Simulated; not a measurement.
The following input was run with an electronic-structure code.

```yaml
crystal:
  lattice:
    - [0.0, 2.491333901, 2.491333901]
    - [2.491333901, 0.0, 2.491333901]
    - [2.491333901, 2.491333901, 0.0]
  atoms:
    - { symbol: Pb, position: [0.0, 0.0, 0.0] }
basis:
  ecutwfc: 420
kpoints:
  mp_grid: { grid: [14, 14, 14] }
hamiltonian:
  xc: pbesol
scf:
  occupations: { method: gaussian, width: 0.1 }
output:
  forces: true
  stress: true
  eigenvalues: true
```

Launched with
```bash
dft run input.yaml --threads 1 --pin off --max-ram 2560MiB --backend cpu --events-out ev --progress --plain --runs-dir out
```

Level of theory: DFT PBEsol, scalar-relativistic, plane waves, PAW.

Abridged output (iterations and final results):

```
SCF iter   1: F=—  HF=-11754.946054 eV  |F-HF|=—  |Δ(HF+E_count)|=         —  Δρ=1.96e-3  dr2=8.50e-4  ethr=1.77e-3  ⟨swp⟩=5.6  Hψ=7501  notcnv=0
SCF iter   2: F=—  HF=-11754.945402 eV  |F-HF|=—  |Δ(HF+E_count)|=   6.52e-4  Δρ=1.17e-3  dr2=3.42e-4  ethr=6.07e-6  ⟨swp⟩=2.4  Hψ=2580  notcnv=0
SCF iter   3: F=—  HF=-11754.945304 eV  |F-HF|=—  |Δ(HF+E_count)|=   9.82e-5  Δρ=5.23e-4  dr2=7.30e-5  ethr=2.44e-6  ⟨swp⟩=2.0  Hψ=1842  notcnv=0
SCF iter   4: F=—  HF=-11754.945271 eV  |F-HF|=—  |Δ(HF+E_count)|=   3.30e-5  Δρ=1.26e-4  dr2=4.07e-6  ethr=5.21e-7  ⟨swp⟩=2.4  Hψ=1910  notcnv=0
SCF iter   5: F=-11754.945269 eV  HF=-11754.945269 eV  |F-HF|=1.89e-8  |Δ(HF+E_count)|=   1.93e-6  Δρ=1.23e-5  dr2=3.02e-8  ethr=2.90e-8  ⟨swp⟩=2.0  Hψ=1798  notcnv=0
SCF iter   6: F=-11754.945269 eV  HF=-11754.945269 eV  |F-HF|=5.17e-10  |Δ(HF+E_count)|=   3.66e-9  Δρ=1.16e-6  dr2=6.10e-10  ethr=2.16e-10  ⟨swp⟩=4.0  Hψ=5537  notcnv=0
SCF 1 converged in 6 iterations: F = -11754.945269 eV  dr2 = 6.10e-10
SCF converged after 6 iterations
Free energy (F): -11754.945269 eV
Harris-Foulkes:  -11754.945269 eV  (|F-HF|=5.17e-10)
Internal energy: -11754.943054 eV  (E = F + TS)
E sigma→0 (E₀):  -11754.944161 eV
Entropy (-TS):   -0.002215 eV (-2.215 meV/atom)
Fermi energy:    10.513590 eV
--- Per-component energies (eV) ---
  E_band       = -42.354466
  E_kinetic    = 288.805443
  E_local      = -1029.957616  (includes V_loc(G=0)·N_el)
  E_nonlocal   = 351.614243
  E_hartree    = 407.520452
  E_xc         = -218.978560
  E_vxc        = -132.694423  (∫ρ·V_xc dr)
  E_paw        = -10255.508386  (= ΣΔE_a)
  E_vpaw       = -335.164023  (= ΣTr[D̂ρ^β])
  E_aug_tail   = 0.000042  (compensation charges beyond the density's cutoff)
  E_ewald      = -1298.500788
  E_core_change = 0.062117  (= ΣΔE_core)
  E_smearing   = -0.002215  (= −TS)
--- Forces (eV/Å), atoms counted from 1 ---
  atom   1  Pb     0.00000000     0.00000000     0.00000000
--- Stress (GPa, compression-positive) ---
       -1.280931       0.000000       0.000000
        0.000000      -1.280931       0.000000
        0.000000       0.000000      -1.280931
  P = ⅓ Tr σ = -1.2809 GPa (-12.809 kbar)
--- Band table (eV; the first three rows and the last of 104) ---
  k-point 0: bands = ["-6.4929", "-6.4929", "-6.4929", "-6.3594", "-6.3594", "-1.1306", "17.7560", "17.7560", "17.7560", "20.2253", "21.5631"]
  k-point 1: bands = ["-6.4930", "-6.4859", "-6.4859", "-6.3599", "-6.3599", "-1.0343", "16.5805", "17.6347", "17.6347", "19.9814", "22.1131"]
  k-point 2: bands = ["-6.4940", "-6.4698", "-6.4698", "-6.3574", "-6.3574", "-0.7452", "14.4493", "17.3263", "17.3263", "19.6730", "22.9786"]
  k-point 103: bands = ["-6.4852", "-6.4840", "-6.3845", "-6.3091", "-6.1989", "3.8544", "8.6794", "9.6727", "10.8215", "20.5701", "21.4523"]
```

Self-consistency was reached.

Time: 4.4 s on 1 thread of Intel(R) Xeon(R) Processor @ 2.50GHz (Skylake/Cascade Lake), with other jobs on the host, peak memory 0.33 GiB.

Spin–orbit coupling is left out, which can shift energies with elements as heavy as these.